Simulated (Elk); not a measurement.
# Eigenvalues along a path: YTl

```
cell (Å)
  3.7510 0.0000 0.0000
  0.0000 3.7510 0.0000
  0.0000 0.0000 3.7510
atom  nuclear charge  fractional position
  1  39.00  0.5000 0.5000 0.5000
  2  81.00  0.0000 0.0000 0.0000
```

The cell is entry 1527195 of the Crystallography Open Database, unrelaxed.

All numbers are LDA results (scalar-relativistic) from Elk 11.2.3 (with local patches), with a Γ-centred 8×8×8 k mesh, Fermi–Dirac smearing of 0.054 eV, R·Kmax = 7.5, lmax = 8, sphere radii Y 2.80, Tl 3.02 bohr, no spin polarisation. Methods: all-electron APW+lo with Dirac cores.

Spin–orbit coupling is left out of the bands (the Dirac cores keep it), which matters for the heavy atoms. Elk's basis wasn't converged run by run.

Path points, in fractions of the reciprocal vectors: Γ (0.000, 0.000, 0.000), X (0.000, 0.500, 0.000), M (0.500, 0.500, 0.000), R (0.500, 0.500, 0.500). The distance column jumps between branches of the path. Levels in eV from the Fermi level; bands 5 to 22, counted from the lowest band of the run. The gap is zero.

```
# k(1/Å) point b5 b6 b7 b8 b9 b10 b11 b12 b13 b14 b15 b16 b17 b18 b19 b20 b21 b22
0.000 Γ -22.88 -22.88 -22.88 -11.70 -11.70 -11.46 -11.46 -11.46 -9.08 -0.13 -0.13 3.08 3.08 3.08 3.50 3.50 3.50 5.49
0.140 - -22.89 -22.88 -22.88 -11.70 -11.68 -11.46 -11.46 -11.46 -8.99 -0.23 -0.12 2.50 2.50 2.61 3.50 4.16 4.16 6.12
0.279 - -22.94 -22.87 -22.87 -11.69 -11.63 -11.47 -11.47 -11.46 -8.73 -0.73 -0.10 1.85 1.85 2.21 3.48 5.05 5.05 7.11
0.419 - -22.99 -22.87 -22.87 -11.68 -11.56 -11.49 -11.49 -11.45 -8.32 -1.71 -0.07 1.31 1.31 2.47 3.45 6.02 6.02 7.77
0.558 - -23.05 -22.87 -22.87 -11.67 -11.50 -11.50 -11.49 -11.45 -7.78 -2.81 -0.03 0.90 0.90 3.16 3.41 7.05 7.05 7.92
0.698 - -23.09 -22.87 -22.87 -11.66 -11.51 -11.51 -11.44 -11.44 -7.23 -3.74 -0.01 0.66 0.66 3.40 4.00 7.55 7.86 8.15
0.838 X -23.11 -22.87 -22.87 -11.66 -11.52 -11.52 -11.44 -11.43 -6.95 -4.15 0.00 0.57 0.57 3.39 4.48 7.18 7.73 9.07
0.977 - -23.11 -22.88 -22.86 -11.65 -11.53 -11.52 -11.45 -11.42 -6.93 -4.03 0.07 0.44 0.65 3.31 4.48 6.69 7.75 8.44
1.117 - -23.10 -22.92 -22.86 -11.62 -11.57 -11.53 -11.47 -11.39 -6.87 -3.69 0.09 0.26 0.90 3.08 4.48 5.85 7.21 7.97
1.256 - -23.09 -22.97 -22.85 -11.62 -11.59 -11.55 -11.51 -11.35 -6.76 -3.17 -0.39 0.45 1.28 2.82 4.44 5.11 6.32 7.47
1.396 - -23.08 -23.02 -22.84 -11.67 -11.58 -11.56 -11.54 -11.29 -6.62 -2.51 -0.90 0.47 1.74 2.57 4.40 4.57 5.88 6.65
1.535 - -23.07 -23.05 -22.84 -11.70 -11.57 -11.57 -11.56 -11.25 -6.50 -1.83 -1.29 0.17 2.17 2.42 4.26 4.51 5.81 5.98
1.675 M -23.07 -23.07 -22.83 -11.71 -11.57 -11.57 -11.57 -11.23 -6.45 -1.44 -1.44 -0.10 2.37 2.37 4.16 4.61 5.70 5.87
1.814 - -23.06 -23.06 -22.84 -11.70 -11.57 -11.57 -11.56 -11.25 -6.51 -1.72 -1.40 0.18 2.20 2.39 4.24 4.49 5.82 5.98
1.954 - -23.05 -23.04 -22.84 -11.67 -11.58 -11.56 -11.54 -11.30 -6.71 -2.07 -1.28 0.56 1.86 2.48 4.26 4.32 6.06 6.58
2.093 - -23.03 -23.02 -22.85 -11.62 -11.59 -11.54 -11.51 -11.37 -7.07 -2.10 -1.10 0.73 1.56 2.61 4.00 4.20 6.91 7.09
2.232 - -23.00 -22.98 -22.86 -11.61 -11.57 -11.52 -11.48 -11.45 -7.57 -1.76 -0.88 0.73 1.42 2.80 3.75 4.06 7.06 8.05
2.372 - -22.96 -22.95 -22.87 -11.64 -11.54 -11.53 -11.50 -11.47 -8.09 -1.15 -0.65 0.70 1.48 3.00 3.54 3.99 6.45 8.83
2.511 - -22.93 -22.92 -22.87 -11.66 -11.61 -11.49 -11.48 -11.46 -8.55 -0.49 -0.42 0.89 1.75 3.22 3.35 3.97 5.58 8.37
2.650 - -22.90 -22.89 -22.88 -11.69 -11.67 -11.47 -11.47 -11.46 -8.88 -0.24 -0.19 1.65 2.22 3.19 3.39 3.93 4.64 6.89
2.790 - -22.88 -22.88 -22.88 -11.70 -11.70 -11.46 -11.46 -11.46 -9.05 -0.14 -0.13 2.73 2.85 3.09 3.49 3.70 3.76 5.69
2.860 Γ -22.88 -22.88 -22.88 -11.70 -11.70 -11.46 -11.46 -11.46 -9.08 -0.13 -0.13 3.08 3.08 3.08 3.50 3.50 3.50 5.49
2.929 - -22.88 -22.88 -22.88 -11.70 -11.70 -11.46 -11.46 -11.46 -9.05 -0.14 -0.14 2.69 2.99 2.99 3.60 3.60 3.75 5.69
3.067 - -22.89 -22.89 -22.89 -11.68 -11.68 -11.47 -11.47 -11.46 -8.88 -0.19 -0.19 1.55 2.60 2.60 4.03 4.03 4.09 6.97
3.205 - -22.91 -22.90 -22.90 -11.64 -11.64 -11.48 -11.48 -11.47 -8.56 -0.30 -0.30 0.57 2.17 2.17 4.19 4.54 4.54 8.74
3.343 - -22.93 -22.92 -22.92 -11.58 -11.58 -11.50 -11.50 -11.50 -8.12 -0.45 -0.45 -0.10 1.79 1.79 4.22 5.05 5.05 10.20
3.481 - -22.96 -22.95 -22.95 -11.54 -11.53 -11.53 -11.52 -11.52 -7.60 -0.69 -0.69 -0.41 1.57 1.57 4.09 5.50 5.50 8.86
3.619 - -22.98 -22.97 -22.97 -11.58 -11.55 -11.55 -11.45 -11.45 -7.07 -1.05 -1.05 -0.38 1.62 1.62 3.64 5.86 5.86 7.68
3.758 - -23.00 -23.00 -23.00 -11.62 -11.57 -11.57 -11.38 -11.38 -6.53 -1.48 -1.48 -0.17 1.92 1.92 2.85 6.09 6.09 7.22
3.896 - -23.02 -23.02 -23.02 -11.63 -11.58 -11.58 -11.32 -11.32 -5.98 -1.90 -1.90 -0.31 2.41 2.41 2.44 6.12 6.12 7.21
4.034 - -23.04 -23.04 -23.04 -11.62 -11.59 -11.59 -11.27 -11.27 -5.39 -2.24 -2.24 -1.12 2.94 3.04 3.04 5.85 5.85 7.35
4.172 - -23.05 -23.05 -23.05 -11.61 -11.60 -11.60 -11.23 -11.23 -4.79 -2.45 -2.45 -2.06 3.74 3.74 3.80 5.29 5.29 7.32
4.310 R -23.05 -23.05 -23.05 -11.60 -11.60 -11.60 -11.22 -11.22 -4.46 -2.53 -2.53 -2.53 4.32 4.32 4.32 4.75 4.75 7.05
4.450 - -23.05 -23.04 -23.04 -11.61 -11.60 -11.60 -11.24 -11.23 -4.80 -2.47 -2.44 -2.04 3.61 3.64 4.15 4.94 5.50 7.36
4.589 - -23.06 -23.03 -23.03 -11.63 -11.59 -11.59 -11.29 -11.25 -5.38 -2.35 -2.20 -1.01 2.70 2.79 3.74 4.97 6.47 7.42
4.728 - -23.06 -23.00 -23.00 -11.64 -11.58 -11.58 -11.36 -11.27 -5.91 -2.31 -1.81 0.19 2.05 2.06 3.25 4.92 7.27 7.44
4.868 - -23.07 -22.97 -22.96 -11.64 -11.57 -11.56 -11.44 -11.31 -6.32 -2.52 -1.31 1.26 1.41 1.91 2.98 4.81 7.14 7.69
5.007 - -23.08 -22.93 -22.93 -11.62 -11.55 -11.52 -11.52 -11.35 -6.61 -2.97 -0.75 0.87 1.46 2.23 3.67 4.68 7.15 7.57
5.146 - -23.09 -22.90 -22.90 -11.59 -11.59 -11.54 -11.49 -11.38 -6.80 -3.48 -0.20 0.45 1.11 2.74 4.56 4.95 7.42 7.52
5.286 - -23.10 -22.88 -22.88 -11.63 -11.55 -11.53 -11.46 -11.41 -6.90 -3.89 0.17 0.27 0.78 3.16 4.50 6.18 7.57 8.08
5.425 - -23.11 -22.87 -22.87 -11.66 -11.52 -11.52 -11.44 -11.43 -6.95 -4.12 0.02 0.53 0.59 3.37 4.48 7.04 7.70 9.12
5.495 X -23.11 -22.87 -22.87 -11.66 -11.52 -11.52 -11.44 -11.43 -6.95 -4.15 0.00 0.57 0.57 3.39 4.48 7.18 7.73 9.07
6.679 R -23.05 -23.05 -23.05 -11.60 -11.60 -11.60 -11.22 -11.22 -4.46 -2.53 -2.53 -2.53 4.32 4.32 4.32 4.75 4.75 7.05
6.808 - -23.05 -23.05 -23.04 -11.60 -11.60 -11.60 -11.24 -11.22 -4.75 -2.48 -2.48 -2.08 3.40 4.18 4.18 4.74 5.35 7.48
6.937 - -23.05 -23.05 -23.01 -11.62 -11.60 -11.60 -11.30 -11.22 -5.27 -2.33 -2.33 -1.11 2.33 3.82 3.82 4.71 5.67 7.96
7.066 - -23.06 -23.06 -22.96 -11.65 -11.59 -11.59 -11.38 -11.22 -5.74 -2.11 -2.11 0.08 1.40 3.38 3.38 4.68 5.78 7.77
7.194 - -23.06 -23.06 -22.91 -11.67 -11.58 -11.58 -11.46 -11.23 -6.09 -1.85 -1.85 0.68 1.38 2.94 2.94 4.65 5.83 7.40
7.323 - -23.06 -23.06 -22.86 -11.70 -11.58 -11.58 -11.52 -11.23 -6.32 -1.61 -1.61 0.19 2.59 2.59 2.72 4.62 5.86 6.75
7.452 - -23.07 -23.07 -22.84 -11.71 -11.57 -11.57 -11.56 -11.23 -6.44 -1.46 -1.46 -0.07 2.39 2.39 3.91 4.61 5.87 5.91
7.517 M -23.07 -23.07 -22.83 -11.71 -11.57 -11.57 -11.57 -11.23 -6.45 -1.44 -1.44 -0.10 2.37 2.37 4.16 4.61 5.70 5.87
```

Cost: the Elk run behind this (2 atoms in its input) took 20 s of wall time on one thread of Arm Neoverse V2. Command: `OMP_NUM_THREADS=1 elk`. The host was shared, so the time is rough.
